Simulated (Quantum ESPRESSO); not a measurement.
# BaZn2As2 (I4/mmm) in Quantum ESPRESSO: equation of state

Aim: energy against volume of BaZn2As2 in PBEsol, for its equilibrium volume and stiffness.

All numbers are computed with Quantum ESPRESSO 7.5; they aren't measurements. Logs are shortened: lines on timing, memory, paths and dates and some standing lists are left out, and cuts for length are marked.

## 1. Starting point

It takes space group I4/mmm (No. 139, tetragonal). Conventional cell: a = 4.108 Å, b = 4.108 Å, c = 13.622 Å, α = 90.00°, β = 90.00°, γ = 90.00°. Ba (site symmetry 4/mmm) has 8 As at 3.46 Å and 8 Zn at 3.98 Å as nearest neighbours. As (site symmetry 4mm) has 4 Zn at 2.55 Å as nearest neighbours. Zn (site symmetry -4m2) has 4 As at 2.55 Å and 4 Zn at 2.90 Å as nearest neighbours.

The cell is a database's computed one.

## 2. Single point, PBEsol, 21.60 Å³/atom

pw.in reads:

```
&CONTROL
  calculation = 'scf'
  prefix = 'pwscf'
  outdir = './tmp'
  pseudo_dir = './pseudo'
  tstress = .true.
  disk_io = 'nowf'
/
&SYSTEM
  ibrav = 0
  nat = 5
  ntyp = 3
  ecutwfc = 56
  ecutrho = 448
  nbnd = 40
  occupations = 'smearing'
  smearing = 'fd'
  degauss = 0.00367493
/
&ELECTRONS
  conv_thr = 1d-09
  electron_maxstep = 120
  mixing_beta = 0.5
/
ATOMIC_SPECIES
Ba   137.3270 ba_pbesol_v1.uspp.F.UPF
As    74.9216 as_pbesol_v1.uspp.F.UPF
Zn    65.3800 zn_pbesol_v1.uspp.F.UPF
CELL_PARAMETERS angstrom
  -2.0118600993    2.0118600993    6.6719348705
   2.0118600993   -2.0118600993    6.6719348705
   2.0118600993    2.0118600993   -6.6719348705
ATOMIC_POSITIONS crystal
Ba     0.0000000000    0.0000000000    0.0000000000
As     0.3613891200    0.3613891200    0.0000000000
As     0.6386108800    0.6386108800    0.0000000000
Zn     0.2500000000    0.7500000000    0.5000000000
Zn     0.7500000000    0.2500000000    0.5000000000
K_POINTS automatic
9 9 9 0 0 0
```

Potentials or basis: GBRV 1.5 PBEsol.

Run with:

```bash
> OMP_NUM_THREADS=1 mpirun -n 2 pw.x -nk 2 -in pw.in > pw.out
```

pw.out:

```text
This program is part of the open-source Quantum ESPRESSO suite
     for quantum simulation of materials; please cite
[... 6 lines left out ...]
     using ibrav=0 with symmetry is DISCOURAGED, use correct ibrav instead

     K-points division:     npool     =       2
     Subspace diagonalization in iterative solution of the eigenvalue problem:
     a serial algorithm will be used

     G-vector sticks info
     --------------------
     sticks:   dense  smooth     PW     G-vecs:    dense   smooth      PW
     Sum        4825    2409    731               116757    41313    6889

     Using Slab Decomposition

     bravais-lattice index     =            0
     lattice parameter (alat)  =      13.7067  a.u.
     unit-cell volume          =     728.9604 (a.u.)^3
     number of atoms/cell      =            5
     number of atomic types    =            3
     number of electrons       =        60.00
     number of Kohn-Sham states=           40
     kinetic-energy cutoff     =      56.0000  Ry
     charge density cutoff     =     448.0000  Ry
     scf convergence threshold =      1.0E-09
     mixing beta               =       0.5000
     number of iterations used =            8  plain     mixing
     Exchange-correlation= SLA  PW   PSX  PSC
                           (   1   4  10   8   0   0   0)

     celldm(1)=  13.706687  celldm(2)=   0.000000  celldm(3)=   0.000000
     celldm(4)=   0.000000  celldm(5)=   0.000000  celldm(6)=   0.000000

     crystal axes: (cart. coord. in units of alat)
               a(1) = (  -0.277373   0.277373   0.919852 )
               a(2) = (   0.277373  -0.277373   0.919852 )
               a(3) = (   0.277373   0.277373  -0.919852 )

     reciprocal axes: (cart. coord. in units 2 pi/alat)
               b(1) = (  0.000000  1.802627  0.543565 )
               b(2) = (  1.802627  0.000000  0.543565 )
               b(3) = (  1.802627  1.802627  0.000000 )

     PseudoPot. # 1 for Ba read from file:
     ba_pbesol_v1.uspp.F.UPF
     Pseudo is Ultrasoft + core correction, Zval = 10.0
     Generated by new atomic code, or converted to UPF format
     Using radial grid of  907 points,  7 beta functions with:
                l(1) =   0
                l(2) =   0
                l(3) =   1
                l(4) =   1
                l(5) =   2
                l(6) =   2
                l(7) =   3
     Q(r) pseudized with  6 coefficients,  rinner =    1.700   1.700   1.700
                                                       1.700   1.700   1.700
                                                       1.700

     PseudoPot. # 2 for As read from file:
     as_pbesol_v1.uspp.F.UPF
     Pseudo is Ultrasoft + core correction, Zval =  5.0
     Generated by new atomic code, or converted to UPF format
     Using radial grid of  875 points,  6 beta functions with:
                l(1) =   0
                l(2) =   0
                l(3) =   1
                l(4) =   1
                l(5) =   2
                l(6) =   2
     Q(r) pseudized with  8 coefficients,  rinner =    1.300   1.300   1.300
                                                       1.300   1.300

     PseudoPot. # 3 for Zn read from file:
     zn_pbesol_v1.uspp.F.UPF
     Pseudo is Ultrasoft, Zval = 20.0
     Generated by new atomic code, or converted to UPF format
     Using radial grid of  943 points,  6 beta functions with:
                l(1) =   0
                l(2) =   0
                l(3) =   1
                l(4) =   1
                l(5) =   2
                l(6) =   2
     Q(r) pseudized with  8 coefficients,  rinner =    1.100   1.100   1.100
                                                       1.100   1.100

     atomic species   valence    mass     pseudopotential
     Ba               10.00   137.32700     Ba( 1.00)
     As                5.00    74.92160     As( 1.00)
     Zn               20.00    65.38000     Zn( 1.00)

     16 Sym. Ops., with inversion, found

   Cartesian axes

     site n.     atom                  positions (alat units)
         1        Ba     tau(   1) = (   0.0000000   0.0000000   0.0000000  )
         2        As     tau(   2) = (  -0.0000000  -0.0000000   0.6648493  )
         3        As     tau(   3) = (   0.0000000   0.0000000   1.1748555  )
         4        Zn     tau(   4) = (   0.2773730   0.0000000   0.4599262  )
         5        Zn     tau(   5) = (   0.0000000   0.2773730   0.4599262  )

     number of k points=    75  Fermi-Dirac smearing, width (Ry)=  0.0037
                       cart. coord. in units 2pi/alat
        k(    1) = (   0.0000000   0.0000000   0.0000000), wk =   0.0027435
        k(    2) = (   0.2002919   0.2002919   0.0000000), wk =   0.0109739
        k(    3) = (   0.4005838   0.4005838   0.0000000), wk =   0.0109739
        k(    4) = (   0.6008757   0.6008757   0.0000000), wk =   0.0109739
        k(    5) = (   0.8011676   0.8011676   0.0000000), wk =   0.0109739
        k(    6) = (   0.2002919   0.0000000   0.0603962), wk =   0.0219479
[... 67 lines left out ...]
        k(   74) = (  -0.0000000  -0.0000000   0.4831693), wk =   0.0054870
        k(   75) = (   0.0000000   1.6023351   0.0000000), wk =   0.0109739

     Dense  grid:   116757 G-vectors     FFT dimensions: (  96,  96,  96)

     Smooth grid:    41313 G-vectors     FFT dimensions: (  72,  72,  72)

     Initial potential from superposition of free atoms

     starting charge      59.9855, renormalised to      60.0000

     negative rho (up, down):  9.623E-02 0.000E+00
     Starting wfcs are   47 randomized atomic wfcs

     Self-consistent Calculation

     iteration #  1     ecut=    56.00 Ry     beta= 0.50
     Davidson diagonalization with overlap
     ethr =  1.00E-02,  avg # of iterations =  4.6

     Threshold (ethr) on eigenvalues was too large:
     Diagonalizing with lowered threshold

     Davidson diagonalization with overlap
     ethr =  7.00E-04,  avg # of iterations =  1.9

     negative rho (up, down):  9.149E-02 0.000E+00
[... 28 lines left out ...]
     total energy              =   -1072.85875338 Ry
     estimated scf accuracy    <       0.00163067 Ry

     iteration #  5     ecut=    56.00 Ry     beta= 0.50
     Davidson diagonalization with overlap
     c_bands:  1 eigenvalues not converged
     ethr =  2.72E-06,  avg # of iterations =  3.1

     negative rho (up, down):  8.719E-02 0.000E+00

     total energy              =   -1072.85892138 Ry
     estimated scf accuracy    <       0.00015580 Ry
[... 37 lines left out ...]
     iteration # 10     ecut=    56.00 Ry     beta= 0.50
     Davidson diagonalization with overlap
     ethr =  9.14E-12,  avg # of iterations =  3.9

     negative rho (up, down):  8.712E-02 0.000E+00

     End of self-consistent calculation

          k = 0.0000 0.0000 0.0000 (  5215 PWs)   bands (ev):

  -115.7737-115.7728 -70.1022 -70.1022 -70.0945 -70.0945 -70.0877 -70.0864
   -17.7935  -3.3528  -2.7550  -2.7550  -2.1229  -0.2432   2.4612   2.5018
     2.5993   2.5993   2.8414   3.0203   3.0203   3.1023   3.2038   3.4427
     5.1181   7.6895   7.6895  10.2871  10.2871  10.5129  10.5302  11.1181
    11.9288  12.5021  13.0535  14.3868  14.3868  15.2506  15.9310  17.6046
[... 331 lines left out ...]
  -115.7735-115.7729 -70.1025 -70.0987 -70.0979 -70.0942 -70.0874 -70.0866
   -17.7486  -3.2350  -3.1742  -3.0151  -1.1993  -0.4655   2.4409   2.6898
     2.7233   2.7619   2.7822   2.9806   3.0253   3.0935   3.1523   3.1892
     5.8799   6.2114   6.5459   8.3069   8.5605   9.1741  11.9801  12.2577
    13.5172  13.6944  14.2666  14.9715  15.1113  15.2746  15.9287  16.3177

          k =-0.0000 0.8012-0.1208 (  5165 PWs)   bands (ev):

  -115.7733-115.7731 -70.0990 -70.0990 -70.0977 -70.0976 -70.0871 -70.0869
   -17.7398  -3.6875  -3.0524  -2.6708  -0.8955  -0.7089   2.6950   2.8053
     2.8131   2.8225   2.8333   2.8442   2.9646   2.9677   2.9976   3.1389
     4.9969   5.1481   7.9195   9.0991   9.1530   9.4150  11.4238  12.1313
    13.0211  13.4871  14.2747  14.3585  14.9686  15.5861  15.6581  16.0473
[... 43 lines left out ...]
  -115.7733-115.7731 -70.1027 -70.1008 -70.0959 -70.0940 -70.0872 -70.0868
   -17.7128  -3.3341  -3.2152  -3.0154  -0.8323  -0.4830   2.4236   2.6895
     2.7683   2.8205   2.8978   2.9978   3.0049   3.0324   3.1061   3.2155
     5.6948   5.7943   6.3619   7.3366   7.5828   8.2024  12.2234  12.9058
    13.6083  14.1827  14.7366  15.1244  15.5925  15.6099  15.7848  16.7409

          k =-0.0000 0.4006-0.0000 (  5141 PWs)   bands (ev):

  -115.7736-115.7729 -70.1013 -70.1013 -70.0954 -70.0953 -70.0875 -70.0865
   -17.7708  -3.2472  -3.2304  -2.7195  -1.6054  -0.3888   2.5198   2.6025
     2.6434   2.6676   2.7560   2.9659   3.0636   3.1376   3.2113   3.2745
     5.3819   6.1745   8.1697   8.2295   9.9097   9.9741  11.5734  12.0300
    13.2124  13.7642  13.8284  14.7066  14.9446  14.9648  15.1657  15.8204
[... 75 lines left out ...]
  -115.7735-115.7729 -70.1021 -70.1001 -70.0965 -70.0946 -70.0875 -70.0865
   -17.7644  -3.3266  -3.1836  -2.8244  -1.2937  -0.5299   2.4771   2.6485
     2.6801   2.6902   2.7344   2.9924   3.0518   3.1265   3.1424   3.2325
     5.9115   6.1165   7.4984   8.4182   8.9433   9.7548  11.3858  12.3997
    12.5881  13.0764  14.0198  14.5557  15.3233  15.5950  16.2618  16.3731

          k =-0.0000 1.0015-0.0604 (  5154 PWs)   bands (ev):

  -115.7733-115.7731 -70.0990 -70.0990 -70.0977 -70.0976 -70.0871 -70.0869
   -17.7397  -3.6784  -3.0736  -2.6707  -1.0339  -0.5287   2.6967   2.8031
     2.8177   2.8232   2.8419   2.8915   2.9552   2.9693   3.0000   3.1319
     4.6409   5.3379   8.3155   8.8862   9.0901   9.7863  10.9306  12.0052
    12.4190  13.2540  13.6270  15.0852  15.1798  15.8651  16.3988  16.5424
[... 67 lines left out ...]
  -115.7736-115.7728 -70.1023 -70.1012 -70.0954 -70.0944 -70.0876 -70.0864
   -17.7806  -3.4615  -2.9239  -2.8306  -1.3478  -0.6808   2.4695   2.5877
     2.6280   2.6330   2.6808   3.0228   3.0456   3.0822   3.1715   3.3499
     6.3246   7.1698   7.1819   8.2129   9.2783  10.0282  11.0044  11.8681
    12.8325  13.2712  13.4144  14.4358  15.2793  15.4137  15.6985  15.7203

          k =-0.0000 1.2018-0.0000 (  5145 PWs)   bands (ev):

  -115.7734-115.7730 -70.1003 -70.1003 -70.0964 -70.0964 -70.0873 -70.0867
   -17.7520  -3.4981  -3.2040  -2.6901  -1.1929  -0.4692   2.5953   2.6897
     2.7399   2.7541   2.7930   2.8965   3.0193   3.0640   3.1201   3.2398
     4.8615   5.7263   8.5546   8.5586   9.1408  10.0439  10.7992  11.8008
    12.1955  13.1561  13.7370  13.9796  16.1028  16.1685  16.9998  17.0696
[... 19 lines left out ...]
  -115.7736-115.7728 -70.1020 -70.1020 -70.0947 -70.0947 -70.0876 -70.0864
   -17.7869  -3.5144  -2.8939  -2.7448  -1.3484  -0.7742   2.4754   2.5705
     2.6050   2.6064   2.6552   3.0062   3.0431   3.0911   3.1869   3.3964
     6.4474   7.0360   8.0029   8.0079   9.6671   9.9601  10.4554  11.6139
    12.6106  13.4822  14.1438  14.2102  14.2604  15.1549  16.1021  16.2255

     the Fermi energy is    10.3359 ev

!    total energy              =   -1072.85895168 Ry
     estimated scf accuracy    <          2.0E-10 Ry
     smearing contrib. (-TS)   =      -0.00019430 Ry
     internal energy E=F+TS    =   -1072.85875738 Ry

     The total energy is F=E-TS. E is the sum of the following terms:
     one-electron contribution =   -1069.32279525 Ry
     hartree contribution      =     555.35151434 Ry
     xc contribution           =    -173.93501474 Ry
     ewald contribution        =    -384.95246173 Ry

     convergence has been achieved in  10 iterations

     Computing stress (Cartesian axis) and pressure

     negative rho (up, down):  8.712E-02 0.000E+00
          total   stress  (Ry/bohr**3)                   (kbar)     P=       29.09
   0.00021010  -0.00000000   0.00000000           30.91       -0.00        0.00
  -0.00000000   0.00021010  -0.00000000           -0.00       30.91       -0.00
  -0.00000000  -0.00000000   0.00017311           -0.00       -0.00       25.47

=------------------------------------------------------------------------------=
   JOB DONE.
=------------------------------------------------------------------------------=
```

Run time: 4.5 min. Hardware: 2 MPI ranks of Intel Xeon 6975P-C (Granite Rapids), shared host; peak memory 1.2 GiB.

What came out:

| Quantity | Value |
| --- | --- |
| Free energy | -14596.9897 eV |
| Pressure | 2.9 GPa |
| Band gap on the k mesh | none (metal or under the smearing width) |

(Continued in part 2 of 2.)
